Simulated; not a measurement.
# Al2HgS4: the cell at several levels of theory

One table from this session's results is given with a row withheld; the runs are named, their logs left out.

The runs shown are made with an electronic-structure code. PAW datasets, plane waves, zero pressure. The values are computed, spin-unpolarised, and not measurements.

### The system as given

Space group I-4 (No. 82), tetragonal; conventional cell a = 5.576 Å, c = 10.246 Å, 22.75 Å³ an atom. Around Al lie 4 S at 2.26 Å; around Hg lie 4 S at 2.57 Å; around S lie 2 Al at 2.26 Å and 1 Hg at 2.57 Å.

The structure in full:

```xyz
7
Lattice="-2.7879 2.7879 5.1230 2.7879 -2.7879 5.1230 2.7879 2.7879 -5.1230" Properties=species:S:1:pos:R:3 pbc="T T T"
Al    2.7879    0.0000    2.5615
Al    0.0000    0.0000    5.1230
Hg    0.0000    0.0000    0.0000
S     1.2982   -1.2226    3.7361
S     1.4897    4.0106   -1.3869
S     1.5653    1.4897    1.3869
S     1.2226    1.2982    6.5099
```

Set-up of the first run:

The input, input.yaml:

```yaml
crystal:
  lattice:
    - [-2.7879167784, 2.7879167784, 5.122992065]
    - [2.7879167784, -2.7879167784, 5.122992065]
    - [2.7879167784, 2.7879167784, -5.122992065]
  atoms:
    - { symbol: Al, position: [0.25, 0.75, 0.5] }
    - { symbol: Al, position: [0.5, 0.5, 0.0] }
    - { symbol: Hg, position: [0.0, 0.0, 0.0] }
    - { symbol: S, position: [0.14536145, 0.59746082, 0.01354805] }
    - { symbol: S, position: [0.58391277, 0.1318134, 0.98645195] }
    - { symbol: S, position: [0.40253918, 0.41608723, 0.54790063] }
    - { symbol: S, position: [0.8681866, 0.85463855, 0.45209937] }
kpoints:
  mp_grid: { grid: [6, 6, 6] }
hamiltonian:
  xc: pbe
scf:
  occupations: { method: fermi_dirac, width: 0.02 }
relax:
  f_tol: 0.005
  cell: {}
```

On the command line:

```sh
> dft run input.yaml --threads 2 --pin off --max-ram 29491MiB --backend cpu --events-out ev --progress --plain --runs-dir out
```

Steps of the session up to this table: PBE: cell and atoms; r2SCAN: cell and atoms; PBEsol: cell and atoms; Relaxation with LDA.

One of the session's tables, all rows but one given; the rest of the session is left out.

```
 level  a (Å)   c (Å)  volume (Å³/atom)
   PBE  5.629  10.327            23.376
r2SCAN  5.580  10.235            22.764
PBEsol  5.509  10.202            22.116
   LDA      ?       ?                 ?
```

Estimate the missing values for LDA.

**Answer.** a (Å): 5.428; c (Å): 10.137; volume (Å³/atom): 21.333. In the column «a (Å)» it is the lowest.

What this shows: The first relaxation changed the volume by +2.7 % from the start. The volume runs from LDA (least) to PBE (most), a spread of 9.6 %, or 3.1 % in length if all axes shared it alike.

Wall time of the runs with 7 atoms in the input: PBE relaxation, 22 s; LDA relaxation, 24 s; PBEsol relaxation, 31 s; r2SCAN relaxation, 46 s. They ran on 2 threads of AMD EPYC 7R13 (Zen 3). The times give a sense of scale, and aren't a controlled comparison. The hosts were shared, and the program was a development build.
